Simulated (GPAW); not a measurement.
## FeSi: relaxation of cell and atoms with PBEsol

Crystal: FeSi.

```
CELL_PARAMETERS angstrom
4.55070 0.00000 0.00000
0.00000 4.55070 0.00000
0.00000 0.00000 4.55070
ATOMIC_POSITIONS crystal
Fe 0.86348 0.63652 0.36348
Fe 0.63652 0.36348 0.86348
Fe 0.36348 0.86348 0.63652
Fe 0.13652 0.13652 0.13652
Si 0.15760 0.34240 0.65760
Si 0.34240 0.65760 0.15760
Si 0.65760 0.15760 0.34240
Si 0.84240 0.84240 0.84240
```

```yaml
Program: GPAW 26.7.0
Task: relaxation of cell and atoms
Functional: PBEsol
Potentials_or_basis: PAW data sets generated in the run's folder for this functional
Cutoff: 600 eV
Basis: pw
k_mesh: 4 × 4 × 4
Occupations: fermi-dirac, width 0.05 eV
Spin: collinear spin, ferromagnetic start
Starting_moments: "[3.0, 3.0, 3.0, 3.0, 0.0, 0.0, 0.0, 0.0] μB"
Target_pressure: 5 GPa
Maxiter: 150
Optimizer: BFGS
Fmax: 0.02 eV/Å
Max_steps: 60
Target_pressure: 5 GPa
Convergence: density=1e-05 forces=0.0001
```

```
Relaxed volume                                         : 10.60 Å³/atom
Relaxed cell                                           : a = 4.394 Å, b = 4.394 Å, c = 4.394 Å, α = 90.00°, β = 90.00°, γ = 90.00°
Space group after relaxing (to 0.05 Å)                 : P2_13 (No. 198)
Energy change on relaxing (the enthalpy is what falls) : -54.7 meV/atom
Ionic steps                                            : 7
Pressure after relaxing                                : 4.8 GPa
Largest force after relaxing                           : 0.020 eV/Å
Band gap on the k mesh                                 : 0.15 eV, indirect (least direct gap 0.18 eV)
Net moment                                             : 0.00 μB per cell
```

Forces in eV/Å, atoms in the order of the input:
```
Fe  -0.012  0.012 -0.012
Fe   0.012 -0.012 -0.012
Fe  -0.012 -0.012  0.012
Fe   0.012  0.012  0.012
Si   0.000  0.000  0.000
Si   0.000  0.000  0.000
Si   0.000  0.000  0.000
Si   0.000  0.000  0.000
```

Step by step:
| step | energy change (eV) | largest force (eV/Å) | pressure (GPa) | volume (Å³) |
| --- | --- | --- | --- | --- |
| 1 | 0.0000 | 0.0563 | -14.73 | 94.24 |
| 2 | -0.0629 | 0.0364 | -13.62 | 93.51 |
| 3 | -0.4507 | 0.2731 | -0.86 | 86.75 |
| 4 | -0.4043 | 0.1967 | 7.23 | 84.11 |
| 5 | -0.4311 | 0.1419 | 5.13 | 84.74 |
| 6 | -0.4373 | 0.0823 | 4.71 | 84.86 |
| 7 | -0.4375 | 0.0200 | 4.78 | 84.81 |

Final structure:
```
CELL_PARAMETERS angstrom
4.39363 0.00000 0.00000
0.00000 4.39363 0.00000
0.00000 0.00000 4.39363
ATOMIC_POSITIONS crystal
Fe 0.86196 0.63804 0.36196
Fe 0.63804 0.36196 0.86196
Fe 0.36196 0.86196 0.63804
Fe 0.13804 0.13804 0.13804
Si 0.15841 0.34159 0.65841
Si 0.34159 0.65841 0.15841
Si 0.65841 0.15841 0.34159
Si 0.84159 0.84159 0.84159
```

Levels at points of the mesh, in eV from the valence-band top:
Spin up:
```
           k point  band 22  band 23  band 24  band 25  band 26  band 27
(0.00, 0.00, 0.00)    -0.29    -0.03    -0.03     0.70     0.70     0.70
(0.50, 0.00, 0.00)    -0.39     0.00     0.00     0.19     0.19     1.79
(0.50, 0.50, 0.00)    -1.06    -0.37    -0.37     0.65     0.65     1.36
(0.50, 0.50, 0.50)    -0.69    -0.69    -0.69     0.50     0.50     0.50
```
Spin down:
```tsv
k point	band 22	band 23	band 24	band 25	band 26	band 27
(0.00, 0.00, 0.00)	-0.29	-0.03	-0.03	0.70	0.70	0.70
(0.50, 0.00, 0.00)	-0.39	0.00	0.00	0.19	0.19	1.79
(0.50, 0.50, 0.00)	-1.06	-0.37	-0.37	0.65	0.65	1.36
(0.50, 0.50, 0.50)	-0.69	-0.69	-0.69	0.50	0.50	0.50
```

Run time: 14 min on 1 thread of Arm Neoverse V1, on a shared host, peak memory 0.39 GiB.

Caveat: each step starts from the last one's moments, so a moment once lost doesn't come back; the starting moments collapsed, and a magnetic state may lie lower; the real-space grid changes only in steps as the cell moves. A k mesh can miss the band edges.
